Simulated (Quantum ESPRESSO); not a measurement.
# NbRh (P4/mmm) in Quantum ESPRESSO: notebook, part 2 of 2

Quantum ESPRESSO 7.5. Earlier steps stand in the parts before.

### 3 Relaxation of cell and atoms, PBEsol, target pressure 2 GPa, at which the enthalpy is minimised

The input, pw.in:

```
&CONTROL
  calculation = 'vc-relax'
  prefix = 'pwscf'
  outdir = './tmp'
  pseudo_dir = './pseudo'
  tprnfor = .true.
  tstress = .true.
  disk_io = 'low'
  nstep = 40
  forc_conv_thr = 0.0004
  etot_conv_thr = 1d-05
/
&SYSTEM
  ibrav = 0
  nat = 2
  ntyp = 2
  ecutwfc = 52
  ecutrho = 414
  nbnd = 21
  occupations = 'smearing'
  smearing = 'fd'
  degauss = 0.00367493
/
&ELECTRONS
  conv_thr = 4d-10
  electron_maxstep = 120
  mixing_beta = 0.5
/
&IONS
  ion_dynamics = 'bfgs'
/
&CELL
  cell_dynamics = 'bfgs'
  press = 20
  press_conv_thr = 0.3
/
ATOMIC_SPECIES
Rh   102.9055 rh_pbesol_v1.4.uspp.F.UPF
Nb    92.9064 nb_pbesol_v1.uspp.F.UPF
CELL_PARAMETERS bohr
   5.3706016462    0.0000000000    0.0000000000
   0.0000000000    5.3706016462    0.0000000000
   0.0000000000    0.0000000000    7.1979668087
ATOMIC_POSITIONS bohr
Rh     2.6853008231    2.6853008231    3.5989834043
Nb     0.0000000000    0.0000000000    0.0000000000
K_POINTS automatic
9 9 7 0 0 0
```

Potentials or basis: GBRV 1.5 PBEsol.

On the command line:

```console
$ OMP_NUM_THREADS=1 mpirun -n 2 pw.x -nk 2 -in pw.in > pw.out
```

pw.out:

```text
This program is part of the open-source Quantum ESPRESSO suite
     for quantum simulation of materials; please cite
[... 6 lines left out ...]
     using ibrav=0 with symmetry is DISCOURAGED, use correct ibrav instead

     K-points division:     npool     =       2
     Subspace diagonalization in iterative solution of the eigenvalue problem:
     a serial algorithm will be used

     G-vector sticks info
     --------------------
     sticks:   dense  smooth     PW     G-vecs:    dense   smooth      PW
     Sum         949     481    145                29531    10521    1819

     Using Slab Decomposition

     bravais-lattice index     =            0
     lattice parameter (alat)  =       5.3706  a.u.
     unit-cell volume          =     207.6136 (a.u.)^3
     number of atoms/cell      =            2
     number of atomic types    =            2
     number of electrons       =        28.00
     number of Kohn-Sham states=           21
     kinetic-energy cutoff     =      52.0000  Ry
     charge density cutoff     =     414.0000  Ry
     scf convergence threshold =      4.0E-10
     mixing beta               =       0.5000
     number of iterations used =            8  plain     mixing
     energy convergence thresh.=      1.0E-05
     force convergence thresh. =      4.0E-04
     press convergence thresh. =      3.0E-01
     Exchange-correlation= SLA  PW   PSX  PSC
                           (   1   4  10   8   0   0   0)
     nstep                     =           40

     celldm(1)=   5.370602  celldm(2)=   0.000000  celldm(3)=   0.000000
     celldm(4)=   0.000000  celldm(5)=   0.000000  celldm(6)=   0.000000

     crystal axes: (cart. coord. in units of alat)
               a(1) = (   1.000000   0.000000   0.000000 )
               a(2) = (   0.000000   1.000000   0.000000 )
               a(3) = (   0.000000   0.000000   1.340253 )

     reciprocal axes: (cart. coord. in units 2 pi/alat)
               b(1) = (  1.000000  0.000000  0.000000 )
               b(2) = (  0.000000  1.000000  0.000000 )
               b(3) = (  0.000000  0.000000  0.746128 )

     PseudoPot. # 1 for Rh read from file:
     rh_pbesol_v1.4.uspp.F.UPF
     Pseudo is Ultrasoft + core correction, Zval = 15.0
     Generated by new atomic code, or converted to UPF format
     Using radial grid of  969 points,  7 beta functions with:
                l(1) =   0
                l(2) =   0
                l(3) =   1
                l(4) =   1
                l(5) =   2
                l(6) =   2
                l(7) =   2
[... 2570 lines left out ...]
     celldm(1)=   5.370602  celldm(2)=   0.000000  celldm(3)=   0.000000
     celldm(4)=   0.000000  celldm(5)=   0.000000  celldm(6)=   0.000000

     crystal axes: (cart. coord. in units of alat)
               a(1) = (   0.989958   0.000000   0.000000 )
               a(2) = (   0.000000   0.989958   0.000000 )
               a(3) = (   0.000000   0.000000   1.348573 )

     reciprocal axes: (cart. coord. in units 2 pi/alat)
               b(1) = (  1.010144  0.000000  0.000000 )
               b(2) = (  0.000000  1.010144  0.000000 )
               b(3) = (  0.000000  0.000000  0.741524 )

     PseudoPot. # 1 for Rh read from file:
     rh_pbesol_v1.4.uspp.F.UPF
     Pseudo is Ultrasoft + core correction, Zval = 15.0
     Generated by new atomic code, or converted to UPF format
     Using radial grid of  969 points,  7 beta functions with:
                l(1) =   0
                l(2) =   0
                l(3) =   1
                l(4) =   1
                l(5) =   2
                l(6) =   2
                l(7) =   2
     Q(r) pseudized with  8 coefficients,  rinner =    1.200   1.200   1.200
                                                       1.200   1.200

     PseudoPot. # 2 for Nb read from file:
     nb_pbesol_v1.uspp.F.UPF
     Pseudo is Ultrasoft + core correction, Zval = 13.0
     Generated by new atomic code, or converted to UPF format
     Using radial grid of  887 points,  6 beta functions with:
                l(1) =   0
                l(2) =   0
                l(3) =   1
                l(4) =   1
                l(5) =   2
                l(6) =   2
     Q(r) pseudized with  6 coefficients,  rinner =    1.000   1.000   1.000
                                                       1.000   1.000

     atomic species   valence    mass     pseudopotential
     Rh               15.00   102.90550     Rh( 1.00)
     Nb               13.00    92.90640     Nb( 1.00)

     16 Sym. Ops., with inversion, found

   Cartesian axes

     site n.     atom                  positions (alat units)
         1        Rh     tau(   1) = (   0.4949791   0.4949791   0.6742866  )
         2        Nb     tau(   2) = (   0.0000000   0.0000000   0.0000000  )

     number of k points=    60  Fermi-Dirac smearing, width (Ry)=  0.0037
                       cart. coord. in units 2pi/alat
        k(    1) = (   0.0000000   0.0000000   0.0000000), wk =   0.0035273
        k(    2) = (   0.0000000   0.0000000   0.1059321), wk =   0.0070547
        k(    3) = (   0.0000000   0.0000000   0.2118641), wk =   0.0070547
        k(    4) = (   0.0000000   0.0000000   0.3177962), wk =   0.0070547
        k(    5) = (   0.0000000   0.1122382   0.0000000), wk =   0.0141093
        k(    6) = (   0.0000000   0.1122382   0.1059321), wk =   0.0282187
[... 52 lines left out ...]
        k(   59) = (   0.4489528   0.4489528   0.2118641), wk =   0.0282187
        k(   60) = (   0.4489528   0.4489528   0.3177962), wk =   0.0282187

     Dense  grid:    29123 G-vectors     FFT dimensions: (  36,  36,  48)

     Smooth grid:    10337 G-vectors     FFT dimensions: (  25,  25,  36)

     Initial potential from superposition of free atoms

     starting charge      27.4974, renormalised to      28.0000

     negative rho (up, down):  5.135E-02 0.000E+00
     Starting wfcs are   25 randomized atomic wfcs

     Self-consistent Calculation

     iteration #  1     ecut=    52.00 Ry     beta= 0.50
     Davidson diagonalization with overlap
     c_bands:  1 eigenvalues not converged
     c_bands:  1 eigenvalues not converged
     c_bands:  1 eigenvalues not converged
     c_bands:  1 eigenvalues not converged
     c_bands:  1 eigenvalues not converged
     ethr =  1.00E-06,  avg # of iterations = 14.7
[... 490 lines left out ...]
     negative rho (up, down):  5.374E-02 0.000E+00
          total   stress  (Ry/bohr**3)                   (kbar)     P=       19.89
   0.00013484   0.00000000   0.00000000           19.84        0.00        0.00
   0.00000000   0.00013484   0.00000000            0.00       19.84        0.00
   0.00000000   0.00000000   0.00013595            0.00        0.00       20.00

=------------------------------------------------------------------------------=
   JOB DONE.
=------------------------------------------------------------------------------=
```

What came out:

- Free energy: -3934.1166 eV
- Relaxed volume: 15.17 Å³/atom
- Relaxed cell: a = 2.813 Å, b = 2.813 Å, c = 3.833 Å, α = 90.00°, β = 90.00°, γ = 90.00°
- Space group after relaxing (to 0.05 Å): P4/mmm (No. 123)
- Energy change on relaxing (the enthalpy is what falls): -1.4 meV/atom
- Ionic steps: 5
- Pressure after relaxing: 2.0 GPa
- Band gap on the k mesh: none (metal or under the smearing width)

Step by step:
| step | energy change (eV) | largest force (eV/Å) | pressure (GPa) | volume (Å³) |
| --- | --- | --- | --- | --- |
| 1 | 0.0000 | 0.0000 | -1.22 | 30.77 |
| 2 | 0.0001 | 0.0000 | 2.78 | 30.26 |
| 3 | -0.0018 | 0.0000 | 2.35 | 30.30 |
| 4 | -0.0027 | 0.0000 | 2.02 | 30.33 |
| 5 | -0.0027 | 0.0000 | 2.00 | 30.34 |

Final structure:
```cif
data_structure
_symmetry_space_group_name_H-M 'P 1'
_symmetry_Int_Tables_number 1
_cell_length_a 2.8135
_cell_length_b 2.8135
_cell_length_c 3.8326
_cell_angle_alpha 90.000
_cell_angle_beta 90.000
_cell_angle_gamma 90.000
_cell_volume 30.34
loop_
_atom_site_label
_atom_site_type_symbol
_atom_site_fract_x
_atom_site_fract_y
_atom_site_fract_z
_atom_site_occupancy
Rh1 Rh 0.50000 0.50000 0.50000 1
Nb1 Nb 0.00000 0.00000 0.00000 1
```

Levels at points of the mesh, in eV from the Fermi level:
| k point | band 12 | band 13 | band 14 | band 15 | band 16 | band 17 |
| --- | --- | --- | --- | --- | --- | --- |
| (0.00, 0.00, 0.00) | -2.22 | -1.03 | -0.56 | 1.18 | 4.32 | 4.32 |
